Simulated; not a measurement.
**SnS: do energies and stresses tell the same story?**

All numbers below come from DFT PBE+D3(BJ), scalar-relativistic, plane waves, PAW.

Plane waves to 420 eV, a k mesh through Γ of 8×8×8 on the computed 2-atom cell and Gaussian smearing (0.02 eV); no spin polarisation.

Relaxed cell: Fm-3m, a = 5.768 Å, b = 5.768 Å, c = 5.768 Å, α = 90.00°, β = 90.00°, γ = 90.00°, 2 atoms in the primitive cell. This rock-salt form isn't the usual stable structure of the compound.

Energies at zero smearing and pressures from the stress tensor, at volumes with shape and atoms relaxed:
| V (Å³/atom) | E − E(first) (meV/atom) | P (GPa) |
| --- | --- | --- |
| 21.112 | 0.00 | 9.67 |
| 21.832 | -36.51 | 6.67 |
| 22.551 | -60.52 | 4.09 |
| 23.271 | -73.82 | 1.88 |
| 23.991 | -77.93 | -0.01 |
| 24.711 | -74.11 | -1.64 |
| 25.430 | -63.51 | -3.04 |
| 26.390 | -40.78 | -4.43 |

Question: Check P = −dE/dV between neighbouring volumes, and get the bulk modulus from the pressures alone.

Answer: With 1 eV/Å³ = 160.2 GPa:
```csv
middle V (Å³/atom),−ΔE/ΔV (GPa),mean P (GPa)
21.472,8.128,8.167
22.192,5.346,5.379
22.911,2.960,2.989
23.631,0.913,0.936
24.351,-0.850,-0.828
25.070,-2.358,-2.340
25.910,-3.796,-3.735
```

The two differ by 0.06 GPa at most. The mean of two end pressures misses the average over a step by about ΔV² P″/12, up to 0.04 GPa here; with that taken off 0.02 GPa remains. Around V = 23.991 Å³/atom, the two neighbours give B = −V ΔP/ΔV = 23.991 × 3.53 / 1.439 = 58.8 GPa, against B0 = 58.2 GPa from the Birch–Murnaghan fit of the energies.

Wall time of the runs with 2 atoms in the input, where recorded: PBE+D3(BJ) single point (8 runs), 0.65 to 11 s each; PBE+D3(BJ) cell relaxation, 5.7 s. They ran on one thread of Arm Neoverse V1 or Intel Xeon 6975P-C (Granite Rapids). Launch command: `dft run input.yaml --threads 1 --pin off --max-ram 2560MiB --backend cpu --events-out ev --progress --plain --runs-dir out`. Each time covers all that its run computed. The hosts were shared with other jobs. The program was a development build.
